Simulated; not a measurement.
**How much do the gradients of Ge3N4 depend on the method?**

Cell: a COD entry, whose atoms a relaxation with PBE at fixed cell left in place.

```cif
data_structure
_symmetry_space_group_name_H-M 'P 1'
_symmetry_Int_Tables_number 1
_cell_length_a 5.9454
_cell_length_b 5.9454
_cell_length_c 5.9454
_cell_angle_alpha 109.471
_cell_angle_beta 109.471
_cell_angle_gamma 109.471
_cell_volume 161.78
loop_
_atom_site_label
_atom_site_type_symbol
_atom_site_fract_x
_atom_site_fract_y
_atom_site_fract_z
_atom_site_occupancy
Ge1 Ge 0.25000 0.12500 0.87500 1
Ge2 Ge 0.87500 0.25000 0.12500 1
Ge3 Ge 0.75000 0.37500 0.62500 1
Ge4 Ge 0.62500 0.75000 0.37500 1
Ge5 Ge 0.12500 0.87500 0.25000 1
Ge6 Ge 0.37500 0.62500 0.75000 1
N7 N 0.55520 0.55520 0.55520 1
N8 N 0.44480 0.50000 0.00000 1
N9 N 0.50000 0.00000 0.94480 1
N10 N 0.00000 0.44480 0.50000 1
N11 N 0.94480 0.50000 0.00000 1
N12 N 0.05520 0.05520 0.05520 1
N13 N 0.00000 0.94480 0.50000 1
N14 N 0.50000 0.00000 0.44480 1
```

Atom numbers follow the list; atoms alike are taken as one site, whose name carries the number of the first.

First run. Method: Kohn–Sham DFT, PBE, plane waves and PAW, scalar-relativistic, 420 eV cutoff, Γ-centred 6×6×6 k-points, Fermi–Dirac smearing 0.02 eV.

```tsv
site	atom	V_zz (10²¹ V/m²)	η
Ge	1	0.11	0.00
N	7	-8.73	0.00
```

Second run. The same atoms and settings, except that the functional is PBEsol.

(1) What does the second run give?

Results:

(1) 

```csv
site,atom,V_zz,η,change of V_zz
Ge,1,0.096,0.00,-0.01
N,7,-8.53,0.00,+0.20
```

The largest change of V_zz is on N, from -8.73 to -8.53. In per cent, |V_zz| changes by -2 on N (all sites that start above 0.5).

Of two timed runs behind this (inputs of 14 atoms), the shorter took 9.5 s of wall time and the longer 14 s, on 4 threads of Arm Neoverse V1. Launch command: `dft run input.yaml --threads 4 --pin off --max-ram 8192MiB --backend cpu --events-out ev --progress --plain --runs-dir out`. The hosts were shared with other jobs. The program was a development build.
